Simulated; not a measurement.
Light or heavy electrons for an n-channel?

Plane-wave DFT, PBE+D3(BJ), scalar-relativistic PAW potentials, cutoff 420 eV, no spin-orbit coupling; no spin polarisation. Relaxed crystals whose conduction band edge is a single valley at Γ; masses by central differences along the Cartesian axes of the standard setting. A star marks a structure that wasn't matched here to a measured phase, so it may never have been made and needn't be stable; unstarred phases aren't always the most stable ones.

| crystal | gap (eV) | gap kind | m_x | m_y | m_z (mₑ) |
| --- | --- | --- | --- | --- | --- |
| InSe (P6_3/mmc) | 0.37 | direct | 0.115 | 0.115 | 0.0445 |
| Si₃N₄ (P6_3/m) | 4.31 | indirect | 1.43 | 1.43 | 0.218 |
| GaSe (P6_3/mmc) | 0.87 | direct | 0.12 | 0.12 | 0.0969 |
| GeS₂ (P4_2/nmc)* | 1.05 | indirect | 0.197 | 0.197 | 0.263 |

Question: Take a film 3 nm thick, normal along z, current along x, at 300 K. Work out the injection velocity, the density-of-states capacitance and the confinement shift.

Answer: For a non-degenerate gas v_T = √(2k_BT/πm_x) = 5.38×10⁶ cm/s ÷ √(m_x/mₑ); one valley with both spins has C_Q = e²√(m_x m_y)/πħ² = 66.9 μF/cm² × √(m_x m_y)/mₑ; hard walls lift the first subband by ħ²π²/(2m_z t²) = 376 meV nm² ÷ (t² m_z/mₑ).
```tsv
crystal	v_T (10⁷ cm/s)	C_Q (μF/cm²)	shift (meV)
InSe (P6_3/mmc)	1.59	7.7	939
Si₃N₄ (P6_3/m)	0.45	95.7	192
GaSe (P6_3/mmc)	1.55	8.0	431
GeS₂ (P4_2/nmc)*	1.21	13.2	159
```

Question: With a gate oxide of 1 nm equivalent thickness (3.45 μF/cm²), which gives the most current per gate overdrive in the ballistic limit?

Answer: The gate capacitance is the series value C_G = 1/(1/C_ox + 1/C_Q), and the current goes as C_G v_T: InSe (P6_3/mmc) 1.00, GaSe (P6_3/mmc) 0.99, GeS₂ (P4_2/nmc)* 0.88, Si₃N₄ (P6_3/m) 0.40 (relative). For an isotropic mass C_G v_T peaks where C_Q = C_ox, at about 0.05 mₑ. This measure doesn't part those within 10 % of the top value: InSe (P6_3/mmc), GaSe (P6_3/mmc). C_Q is the degenerate value and v_T the non-degenerate one; at high drain bias only forward-going states fill, which halves C_Q, while degeneracy raises the velocity, so values within about 10 % of each other aren't ranked. Scattering and the charge centroid are left out, and so are side valleys, which confinement lifts less and can make the lowest. Members with gaps over 3 eV here are hard to dope and contact. Where the shift is over a third of the gap (InSe (P6_3/mmc), GaSe (P6_3/mmc)) the band isn't parabolic that far up, so the true shift is smaller and the mass larger. Semilocal functionals give gaps too small and so, as a rule, masses too light.

Cost: about 19 core-minutes for the runs cited, on Intel Xeon Processor @ 2.50GHz (Skylake/Cascade Lake), Arm Neoverse V1, Intel Xeon Platinum 8488C (Sapphire Rapids) (shared hosts).